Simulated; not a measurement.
# GeAs: the crystal squeezed far

The task here is to estimate one member of a computed series from the others.

Computed with an electronic-structure code (DFT PBEsol, with the methods named in each step, unless a step's input says otherwise).

## Starting point

It takes space group I4mm (No. 107, tetragonal). The conventional cell has a = 3.715 Å, b = 3.715 Å, c = 5.832 Å, α = 90.00°, β = 90.00°, γ = 90.00°. Ge (site symmetry 4mm) is surrounded by 5 As at 2.41 to 2.67 Å. Around As (site symmetry 4mm) lie 5 Ge at 2.41 to 2.67 Å.

As a file:

```
Ge As
1.0
    -1.85750    1.85750    2.91600
     1.85750   -1.85750    2.91600
     1.85750    1.85750   -2.91600
Ge As
1 1
Direct
  0.00000 0.00000 0.00000
  0.41400 0.41400 0.00000
```

Whether this phase is the stable one at these pressures isn't tested.

Atoms are numbered in the order of the input: Ge1, As2.

Set-up of the first run:

Input file input.yaml:

```yaml
crystal:
  lattice:
    - [-1.8575, 1.8575, 2.916]
    - [1.8575, -1.8575, 2.916]
    - [1.8575, 1.8575, -2.916]
  atoms:
    - { symbol: Ge, position: [0.0, 0.0, 0.0] }
    - { symbol: As, position: [0.414, 0.414, 0.0] }
kpoints:
  mp_grid: { grid: [14, 14, 14] }
  band_path:
    path:
      - [0.0, 0.0, 0.0]
      - [0.0, 0.0, 0.5]
      - [0.25, 0.25, 0.25]
      - [0.0, 0.5, 0.0]
      - [0.0, 0.0, 0.0]
      - [0.5, 0.5, -0.5]
      - [0.3514431238, 0.6485568762, -0.3514431238]
      - [-0.3514431238, 0.3514431238, 0.3514431238]
      - [0.0, 0.0, 0.0]
    npoints: 14
scf:
  occupations: { method: fermi_dirac, width: 0.05 }
hamiltonian:
  xc: pbesol
  pseudopotentials: { kind: all_electron, lapw: { basis_error: 0.001 } }
output:
  forces: true
  stress: true
  eigenvalues: true
  populations: true
```

Launch:

```
dft run input.yaml --threads 1 --pin off --max-ram 2048MiB --backend cpu --events-out ev --progress --plain --runs-dir out
```

Among the steps run: The reference volume, LAPW; Volume scaled by 1, crystal datasets; Volume scaled by 0.75, LAPW; Volume scaled by 0.7, LAPW; Volume scaled by 0.6, LAPW; Volume scaled by 0.6, crystal datasets.

One of the session's tables, all rows but one given; the rest of the session is left out.

```
          method  volume over the first  volume (Å³/atom)  pressure (GPa)  largest force (eV/Å)
            LAPW                      1            20.122           -0.01                 0.654
            LAPW                   0.75            15.092           43.49                 2.292
            LAPW                    0.7                 ?               ?                     ?
            LAPW                    0.6            12.073          128.07                 4.332
             PAW                      1            20.122           -0.03                 0.656
             PAW                   0.75            15.092           43.49                 2.300
             PAW                    0.7            14.086           63.25                 2.857
             PAW                    0.6            12.073          128.17                 4.356
crystal datasets                      1            20.122           -0.01                 0.654
crystal datasets                    0.6            12.073          128.07                 4.333
```

**Question.** Estimate the row for LAPW, 0.7.

As computed: volume (Å³/atom): 14.086; pressure (GPa): 63.23; largest force (eV/Å): 2.847.

To keep in mind: Rows by PAW come from runs of the same series that aren't printed here. Warnings in the runs' records: crystal datasets made.

Time and hardware: 10 timed runs behind this (inputs of 2 atoms) took 15 s to 2.4 min of wall time each (median 45 s), on one thread of Arm Neoverse V1. The hosts were shared, so the times are rough. The program was a development build.
